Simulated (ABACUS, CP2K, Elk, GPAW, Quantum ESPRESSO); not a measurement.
AlRu: bulk modulus by level of theory

Symmetry: Pm-3m, No. 221, cubic system. The conventional cell has a = 2.992 Å, b = 2.992 Å, c = 2.992 Å, α = 90.00°, β = 90.00°, γ = 90.00°. Ru (site symmetry m-3m) is surrounded by 8 Al at 2.59 Å. Al (site symmetry m-3m) is surrounded by 8 Ru at 2.59 Å.

| rung | level | program and potentials | cutoff (eV) | k mesh | smearing | core time | chip | bulk modulus (GPa) | notes |
| --- | --- | --- | --- | --- | --- | --- | --- | --- | --- |
| LDA | LDA | GPAW, the program's PAW data sets (release 1.2.1) made for this functional | 600 | 9 × 9 × 9 | fermi-dirac 0.05 | - | Arm Neoverse V2 | 230.9 | - |
| GGA | PBEsol | GPAW, PAW data sets generated for this functional | 600 | 9 × 9 × 9 | fermi-dirac 0.05 | - | Arm Neoverse V2 | 218.3 | - |
| LDA | LDA | Quantum ESPRESSO, GBRV 1.5 LDA | 612 | 9 × 9 × 9 | fermi-dirac 0.05 | 76 s | Arm Neoverse V1 | 232.7 | - |
| GGA | PBEsol | Quantum ESPRESSO, GBRV 1.5 PBEsol | 612 | 9 × 9 × 9 | fermi-dirac 0.05 | 79 s | Arm Neoverse V1 | 220.1 | - |
| GGA | PBE | ABACUS, PseudoDojo NC SR 0.4.1 PBE standard, plane waves | 1143 | 9 × 9 × 9 | fermi-dirac 0.05 | - | Intel Xeon 6975P-C Granite Rapids | 204.0 | - |
| LDA | LDA | Elk, all-electron APW+lo, large basis | - | 9 × 9 × 9 | fermi-dirac 0.05 | - | Arm Neoverse V1 | 232.0 | - |
| GGA | PBEsol | CP2K, POTENTIAL_UZH Ru GTH-PBE-q16, Al GTH-PBE-q3; TZVP-MOLOPT-PBE-GTH basis | - | 9 × 9 × 9 | fermi-dirac 0.05 | - | Arm Neoverse V1 | 213.3 | atomic basis; potentials made for PBE |
| meta-GGA | r2SCAN | CP2K, POTENTIAL_UZH Ru GTH-SCAN-q16, Al GTH-SCAN-q3; TZVP-MOLOPT-SCAN-GTH basis | - | 9 × 9 × 9 | fermi-dirac 0.05 | - | Arm Neoverse V2 | 221.7 | atomic basis |

Times are single runs on shared hosts, so they are rough; meshes, cutoffs and the tasks' sizes weigh on the time. Task: equation of state. All rows: no spin polarisation. Smearing widths are in eV. The cell comes from a database and isn't always the measured one. For a metal such meshes aren't converged. Meshes are those of the run's cell of 2 atoms unless a note names another. Runs on faulty files, with rough fits or with known faults for this quantity aren't shown. No row holds spin-orbit coupling.

By rung: LDA 230.9 to 232.7; GGA 204.0 to 220.1; GGA in atomic bases 213.3; meta-GGA in atomic bases 221.7 (GPa).

Quantum ESPRESSO was version 7.5.
